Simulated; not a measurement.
# ScCd: levels along high-symmetry lines

```yaml
crystal:
  lattice:
    - [3.52626, 0.00000, 0.00000]
    - [0.00000, 3.52626, 0.00000]
    - [0.00000, 0.00000, 3.52626]
  atoms:
    - { symbol: Sc, position: [0.50000, 0.50000, 0.50000] }
    - { symbol: Cd, position: [0.00000, 0.00000, 0.00000] }
```

Atoms are numbered in the order listed.

Structure from Materials Project entry mp-1211 (possibly hypothetical), not relaxed further.

Spin polarisation is left out, and whether a magnetic state lies lower isn't shown here.

Computed with DFT, r2SCAN, all-electron LAPW, scalar-relativistic.

Settings: a Γ-centred 9×9×9 k mesh, Fermi–Dirac smearing of 0.05 eV, basis error target 0.5 meV/atom, no spin polarisation.

Points in fractions of the reciprocal vectors of this cell: Γ (0, 0, 0), X (0, 0.5, 0), M (0.5, 0.5, 0), R (0.5, 0.5, 0.5). The path joins them by straight lines in the order Γ–X–M–Γ–R–X–R–M; legs that retrace an earlier one aren't tabulated. Energies are in eV from the Fermi level.

Q: Metal or insulator at this level of theory?

A: No gap opens: metallic or semimetallic.

Q: Tabulate bands 13 to 18, counted from the lowest band of the run, along the path.

A: 
```tsv
k (1/Å)	point	band 13	band 14	band 15	band 16	band 17	band 18
0.00	Γ	-8.83	-7.79	0.23	0.23	2.58	2.58
0.22		-8.83	-7.56	0.09	0.23	2.22	2.22
0.45		-8.81	-6.87	-0.73	0.25	1.63	1.63
0.67		-8.80	-5.74	-2.36	0.26	1.20	1.20
0.89	X	-8.79	-4.52	-3.83	0.26	1.05	1.05
1.11		-8.83	-4.43	-3.56	0.38	0.88	1.18
1.34		-8.77	-4.12	-2.79	0.34	0.63	1.50
1.56		-8.61	-3.62	-1.74	-0.49	0.63	1.84
1.78	M	-8.54	-3.26	-1.00	-1.00	0.32	1.98
2.10		-8.67	-4.21	-1.20	-0.78	0.82	1.79
2.41		-8.88	-6.01	-0.42	-0.30	0.97	1.65
2.73		-8.84	-7.34	0.09	0.17	1.81	2.06
3.04	Γ	-8.83	-7.79	0.23	0.23	2.58	2.58
3.43		-8.87	-7.11	0.12	0.12	1.55	2.09
3.81		-8.93	-5.28	-0.24	-0.24	1.00	1.52
4.20		-8.66	-3.07	-1.16	-1.16	2.26	2.26
4.58	R	-8.53	-1.62	-1.62	-1.62	1.44	3.22
4.90		-8.58	-2.55	-1.55	-1.22	2.30	2.49
5.21		-8.71	-3.69	-2.12	-0.26	1.23	1.87
5.53		-8.86	-4.33	-3.30	0.52	0.68	1.37
5.84	X	-8.79	-4.52	-3.83	0.26	1.05	1.05
7.10	R	-8.53	-1.62	-1.62	-1.62	1.44	3.22
7.33		-8.53	-2.06	-1.54	-1.54	2.23	2.44
7.55		-8.54	-2.71	-1.34	-1.34	1.34	2.99
7.77		-8.54	-3.12	-1.11	-1.11	0.58	2.26
8.00	M	-8.54	-3.26	-1.00	-1.00	0.32	1.98
```

Run time: the run behind this (2 atoms in its input) needed 6 s of wall time on one thread (processor not recorded). The program was a development build.
